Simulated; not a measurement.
**How far is this ZrCu₅ from the hull?**

The calculation used DFT PBE, scalar-relativistic, plane waves, PAW. Settings: cutoff 420 eV, Γ-centred meshes spaced at most about 0.3 Å⁻¹, and about 0.25 Å⁻¹ or finer for metals (2π included), Gaussian smearing. No spin polarisation.

Formation energies are uncorrected and refer to the elements' standard structures at the same level.

Temperature and zero-point effects are left out. The k mesh leaves some 4 meV/atom of noise in the energy of each metallic cell.

The competitors are the elements and 9 reference phases of this chemical system (from databases or known types, among them Zr14Cu51, Zr2Cu, Zr3Cu, Zr3Cu8, Zr7Cu10, ZrCu, ZrCu2, ZrCu3), relaxed at the same level; other known phases may be missing.

The candidate was reached from: random cell.

```cif
data_structure
_symmetry_space_group_name_H-M 'F-43m'
_symmetry_Int_Tables_number 216
_cell_length_a 6.8995
_cell_length_b 6.8995
_cell_length_c 6.8995
_cell_angle_alpha 90.000
_cell_angle_beta 90.000
_cell_angle_gamma 90.000
_cell_volume 328.43
loop_
_atom_site_label
_atom_site_type_symbol
_atom_site_symmetry_multiplicity
_atom_site_Wyckoff_symbol
_atom_site_fract_x
_atom_site_fract_y
_atom_site_fract_z
_atom_site_occupancy
Zr1 Zr 4 a 0.00000 0.00000 0.00000 1
Cu1 Cu 4 d 0.25000 0.25000 0.75000 1
Cu2 Cu 16 e 0.62420 0.12420 0.87580 1
```

The lowest competing mixture at this composition:

```tsv
phase	space group	source	share of atoms	ΔE_f (eV/atom)
Cu	-	element	0.2262	-0.0001
Zr14Cu51	P-6 (No. 174)	Materials Project	0.7738	-0.179
```

The lowest database cell of Cu (-0.0001) lies slightly below the reference, hence the non-zero entry.

Question: What are the hull's energy here, the candidate's formation energy and its margin?

Answer: The hull lies at -0.139 eV/atom, the weighted sum of the last column. The candidate has -0.135 eV/atom, which is level with it within the noise. The same end was reached from a cell as deposited in COD.
